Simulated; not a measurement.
Crystal: EuNiGe3.

```
CELL_PARAMETERS angstrom
-2.16576 2.16576 4.90648
2.16576 -2.16576 4.90648
2.16576 2.16576 -4.90648
ATOMIC_POSITIONS crystal
Eu 0.00163 0.00163 0.00000
Ge 0.58318 0.58318 0.00000
Ge 0.74737 0.24737 0.50000
Ge 0.24737 0.74737 0.50000
Ni 0.34594 0.34594 0.00000
```

The cell is a database's computed one.

```yaml
Program: an electronic-structure code
Task: relaxation of cell and atoms
Functional: RPBE
Potentials_or_basis: built-in PAW
Cutoff: "420 eV (not typed: the program's choice for these potentials)"
k_mesh: 9 × 9 × 9
Occupations: fermi-dirac, width 0.05 eV
Spin: collinear spin, ferromagnetic start
Starting_moments: "[7.0, 0.0, 0.0, 0.0, 1.0] μB"
```

At the start: volume 18.41 Å³/atom.

Task: How do energy, volume and symmetry change on relaxing?

Result: It ends after 6 steps and the volume is 19.41 Å³/atom (+5.4 %); space group I4mm (No. 107, to 0.05 Å); moment 6.77 μB per cell.

Step by step:
```tsv
step	energy change (eV)	largest force (eV/Å)	volume (Å³)
1	0.0000	0.1080	92.06
2	-0.0605	0.1587	96.70
3	-0.0636	0.0389	96.98
4	-0.0640	0.0102	97.05
5	-0.0640	0.0016	97.05
6	-0.0657	0.0016	97.05
```

Final structure:
```
Eu Ge Ni
1.0
    -2.20322    2.20322    4.99832
     2.20322   -2.20322    4.99832
     2.20322    2.20322   -4.99832
Eu Ge Ni
1 3 1
Cartesian
  0.0000 0.0000 0.0231
  0.0000 0.0000 5.8227
  0.0000 2.2032 2.4728
  2.2032 0.0000 2.4728
  0.0000 0.0000 3.4589
```

Caveat: the plane-wave basis is chosen anew once the cell has moved, so the energies of steps on either side of that aren't comparable; without U or exact exchange the f levels are misplaced, which can close gaps and shift moments and volumes; the PAW data sets come from PBE, with cores solved anew for the run's functional, which leaves a small shift of forces and pressure.

The RPBE cell relaxation behind this (5 atoms in its input) took 3 min of wall time on 2 threads of Intel Xeon 6975P-C (Granite Rapids), with a peak memory of 0.88 GiB. Command: `dft run input.yaml --threads 2 --pin off --max-ram 5632MiB --backend cpu --events-out ev --progress --plain --runs-dir out`. The host was shared, so the time is rough. The program was a development build.
